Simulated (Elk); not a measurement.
# GaAs (Pmm2) in Elk: notebook

The runs below take GaAs through equation of state, with PBEsol+D3, PBEsol+D3(BJ), PBEsol+D4.

All numbers are computed with Elk 11.2.3 (patched build); they aren't measurements. Logs are shortened: lines on timing, memory, paths and dates and some standing lists are left out, and cuts for length are marked.

### 1 The structure

Symmetry: Pmm2, No. 25, orthorhombic system. The conventional cell has a = 2.675 Å, b = 5.269 Å, c = 2.822 Å, α = 90.00°, β = 90.00°, γ = 90.00°. As (site symmetry mm2) has 4 As at 2.68 to 2.82 Å and 2 Ga at 2.82 Å as nearest neighbours. Ga (site symmetry mm2) is surrounded by 4 Ga at 2.68 to 2.82 Å and 2 As at 2.82 Å.

Measurements of this composition are mostly on another form, of space group No. 216.

### 2 Equation of state, PBEsol+D3

The input, run.py:

```python
from ase.io import read
from dftd3.ase import DFTD3
from dftd4.ase import DFTD4
from ase.calculators.elk import ELK, ElkProfile

atoms = read("GaAs.xyz", format="extxyz")
params = {
    'tasks': [[0]],
    'xctype': 22,
    'ngridk': [8, 4, 7],
    'rgkmax': 10.0,
    'gmaxvr': 20.0,
    'lmaxapw': 10,
    'lmaxo': 10,
    'nrmtscf': 1.5,
    'nxlo': 2,
    'lorbcnd': True,
    'nempty': 8,
    'epspot': 1e-06,
    'epsengy': 1e-05,
    'maxscl': 120,
    'stype': 3,
    'swidth': 0.001837466,
    'tforce': True,
}
atoms.calc = ELK(profile=ElkProfile(command="elk", sppath="./"), directory=".", **params)
print("forces (eV/A)")
print(atoms.get_forces().round(5))
print("energy (eV)", atoms.get_potential_energy())
for name, calc in [('D3', DFTD3(method='pbesol', damping='d3zero')), ('D3(BJ)', DFTD3(method='pbesol', damping='d3bj')), ('D4', DFTD4(method='pbesol'))]:
    copy = atoms.copy()
    copy.calc = calc
    print("dispersion", name, "energy (eV)", copy.get_potential_energy())
print("Fermi level (eV)", atoms.calc.get_fermi_level())
```

Potentials or basis: APW+lo converged.

Command:

```bash
$ OMP_NUM_THREADS=2 python run.py
```

standard output:

```text
volume (A^3/atom)  free energy (eV/atom)
18.69700  -57173.646571
19.09481  -57173.641899
19.49261  -57173.633853
19.89042  -57173.622785
20.28823  -57173.609050
20.68604  -57173.592945
21.08385  -57173.574730
```

output_name:

```text
standard output
```

Run time: 44 min. Hardware: 2 threads of Arm Neoverse V1, shared host.

Results:

* Equilibrium volume: 18.41 Å³/atom (rough: see the caveat)
* Bulk modulus at fixed shape and positions: 77 GPa (rough)

Energy against volume, from the lowest point:
```csv
volume (Å³/atom),energy (meV/atom)
18.697,0.00
19.095,4.67
19.493,12.72
19.890,23.79
20.288,37.52
20.686,53.63
21.084,71.84
```

Caveat: the minimum lies near or beyond the end of the volumes run; the cell was scaled at fixed shape and fractional positions, which overstates the stiffness of a crystal with free parameters, most of all of layers and chains.

### 3 Equation of state, PBEsol+D3(BJ)

run.py is that of step 2.

Potentials or basis: APW+lo converged.

Command:

```bash
$ OMP_NUM_THREADS=2 python run.py
```

Run time: 44 min. Hardware: 2 threads of Arm Neoverse V1, shared host.

The run converged. Its results:

```
Equilibrium volume                        : 17.99 Å³/atom (rough: see the caveat)
Bulk modulus at fixed shape and positions : 81 GPa (rough)
```

Energy against volume, from the lowest point:
| volume (Å³/atom) | energy (meV/atom) |
| --- | --- |
| 18.697 | 0.00 |
| 19.095 | 8.81 |
| 19.493 | 20.75 |
| 19.890 | 35.48 |
| 20.288 | 52.65 |
| 20.686 | 71.98 |
| 21.084 | 93.22 |

Caveat: the minimum lies near or beyond the end of the volumes run; the cell was scaled at fixed shape and fractional positions, which overstates the stiffness of a crystal with free parameters, most of all of layers and chains.

### 4 Equation of state, PBEsol+D4

run.py is that of step 3.

Command:

```bash
$ OMP_NUM_THREADS=2 python run.py
```

Run time: 44 min. Hardware: 2 threads of Arm Neoverse V1, shared host.

Results (log left out):

- Equilibrium volume: 18.20 Å³/atom (rough: see the caveat)
- Bulk modulus at fixed shape and positions: 79 GPa (rough)

Energy against volume, from the lowest point:
```
volume (Å³/atom)  energy (meV/atom)
          18.697               0.00
          19.095               6.75
          19.493              16.74
          19.890              29.61
          20.288              45.02
          20.686              62.66
          21.084              82.30
```

Caveat: the minimum lies near or beyond the end of the volumes run; the cell was scaled at fixed shape and fractional positions, which overstates the stiffness of a crystal with free parameters, most of all of layers and chains.
